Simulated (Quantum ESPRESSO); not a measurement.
The system is NiPt.

```
CELL_PARAMETERS angstrom
2.70994 0.00000 0.00000
0.00000 2.70994 0.00000
0.00000 0.00000 3.57832
ATOMIC_POSITIONS crystal
Pt 0.00000 0.00000 0.00000
Ni 0.50000 0.50000 0.50000
```

The cell comes from a database or a generator and needn't be the stable form of this composition.

- Program: Quantum ESPRESSO 7.5
- Task: relaxation of cell and atoms
- Functional: PBEsol
- Dispersion: D3(BJ)
- Potentials or basis: GBRV 1.5 PBEsol
- Cutoff: 612 eV
- Density cutoff: 4898 eV
- k mesh: 7 × 7 × 6
- Occupations: fermi-dirac, width 0.05 eV
- Spin: collinear spin, ferromagnetic start
- Starting moments: [0.0, 1.0] μB

At the start: pressure -10.5 GPa; volume 13.14 Å³/atom.

How do energy, volume and symmetry change on relaxing?

Over 8 steps the energy falls by 19.5 meV/atom and the volume is 12.58 Å³/atom (-4.3 %); space group P4/mmm (No. 123, to 0.05 Å); moment 1.02 μB per cell.

Step by step:
```csv
step,energy change (eV),largest force (eV/Å),pressure (GPa),volume (Å³)
1,0.0000,0.0000,-10.53,26.28
2,-0.0247,0.0000,-6.46,25.80
3,-0.0369,0.0000,0.76,25.07
4,-0.0374,0.0000,0.16,25.13
5,-0.0381,0.0000,-0.41,25.18
6,-0.0389,0.0000,-0.69,25.21
7,-0.0390,0.0000,-0.38,25.19
8,-0.0390,0.0000,-0.07,25.16
```

Final structure:
```
CELL_PARAMETERS angstrom
2.65227 0.00000 0.00000
0.00000 2.65227 0.00000
0.00000 0.00000 3.57645
ATOMIC_POSITIONS crystal
Pt 0.00000 0.00000 0.00000
Ni 0.50000 0.50000 0.50000
```

Caveat: the k mesh is coarse; pairwise dispersion overbinds metals, which lowers pressure and volume.

The PBEsol+D3(BJ) cell relaxation behind this (2 atoms in its input) took 3.2 min on 2 MPI ranks of Arm Neoverse V2. The host was shared with other jobs, which can slow a run.
